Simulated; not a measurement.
**TlBi₂**

Method: PBE with spin–orbit coupling; two-component spinors; PAW, 420 eV, Γ-centred 8×8×10 mesh, 0.05 eV Gaussian smearing; PAW files: the program's generated set soft_2.

```
CELL_PARAMETERS angstrom
5.82124 0.00000 0.00000
-2.91062 5.04134 0.00000
0.00000 0.00000 3.42670
ATOMIC_POSITIONS crystal
Bi 0.66667 0.33333 0.50000
Bi 0.33333 0.66667 0.50000
Tl 0.00000 0.00000 0.00000
```

The chain of runs began from a structure of the Materials Project database, expanded in volume; all values here are this work's own. Such entries can be computed or ordered models and not known phases.

The cell has space group P6/mmm (read at 0.01 Å). In it the stress is -0.02, -0.02, 0.04, 0.00, 0.00, 0.00 GPa and the largest force component 0.000 eV/Å. Each change below starts from this cell, without further relaxation. Stress is in GPa, positive in compression, in the order xx, yy, zz, yz, xz, xy; energies are counted from the cell above and are free energies with the smearing's entropy, which match forces and stress in a metal.

One atom was moved along a Cartesian axis, and these forces appeared. Which atom, and about how far?
| atom | Fx (eV/Å) | Fy | Fz |
| --- | --- | --- | --- |
| Bi1 | 0.000 | 0.018 | 0.000 |
| Bi2 | 0.000 | -0.024 | 0.000 |
| Tl3 | 0.000 | 0.006 | 0.000 |

Atom 2 (Bi) is moved by 0.02 Å along y; the energy changes by 0.2 meV per cell.

What stress follows from an engineering strain of -1 % in xy, atoms carried along?

-0.02, -0.01, 0.03, 0.00, 0.00, 0.08 GPa; the energy changes by 0.3 meV per cell.
```
atom  Fx (eV/Å)     Fy     Fz
 Bi1     -0.014  0.000  0.000
 Bi2      0.014  0.000  0.000
 Tl3      0.000  0.000  0.000
```
The change of the stress over the strain gives a clamped-atom stiffness of about 8.2 GPa for this component.

Time and hardware: 3 timed runs behind this (inputs of 3 atoms) took 44 s to 1.9 min of wall time each, on 4 threads of Arm Neoverse V2. Launch command: `dft run input.yaml --threads 4 --pin off --max-ram 7168MiB --backend cpu --events-out ev --progress --plain --runs-dir out`. The hosts were shared, so the times are rough. The program was a development build.
